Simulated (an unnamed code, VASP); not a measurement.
**GaAs in VASP and in the unnamed code**

```
CELL_PARAMETERS angstrom
3.99359 0.00000 0.00000
-1.99680 3.45855 0.00000
0.00000 0.00000 6.58611
ATOMIC_POSITIONS crystal
As 0.66667 0.33333 0.87402
As 0.33333 0.66667 0.37402
Ga 0.66667 0.33333 0.49998
Ga 0.33333 0.66667 0.99998
```

Measurements of this composition are mostly on another form, of space group No. 216.

Alike in both runs: task relaxation of cell and atoms; functional RPBE; dispersion D3(BJ); k mesh 8 × 8 × 4; occupations fermi-dirac, width 0.05 eV; no spin polarisation.

|  | VASP | unnamed code |
| --- | --- | --- |
| version | VASP 6.6.1 | unnamed code |
| potentials or method | VASP PAW PBE potentials, release 64 (As, Ga_d) | unnamed-code PAW |
| plane-wave cutoff (eV) | 600 | 420 |
| valence electrons in the cell | 36 | 56 |

```csv
,VASP,unnamed code,unnamed code less VASP
"gap on the k mesh at the Fermi level, each at its own relaxed structure (eV)",0.98,0.99,+0.010
relaxed volume (Å³/atom),20.76,20.72,-0.037
relaxed cell length with the largest relative difference (Å),3.877,3.874,-0.0026
energy change over the relaxation (meV/atom),-41,-43,-1.9
```

The two sets of potentials don't hold the same shells in valence.

Caveats: the PAW data sets were made with another functional, which shifts forces and pressure a little (VASP); the plane-wave basis is chosen anew once the cell has moved, so the energies of steps on either side of that aren't comparable (unnamed code); the PAW data sets come from PBE, with cores solved anew for the run's functional, which leaves a small shift of forces and pressure (unnamed code). RPBE gaps usually lie below the measured ones, often by a third to a half. A k mesh can miss the band edges.

Cost of the runs:

- unnamed code: 84 s of wall time on 2 threads of an Intel Xeon at 2.5 GHz (Skylake/Cascade Lake), started by `dft run input.yaml --threads 2 --pin off --max-ram 5632MiB --backend cpu --events-out ev --progress --plain --runs-dir out`.

Each run was timed once on a host shared with other jobs, which can slow it. The unnamed code's time covers its whole relaxation, of 6 steps. The unnamed code was a development build. These times show the scale of the cost.
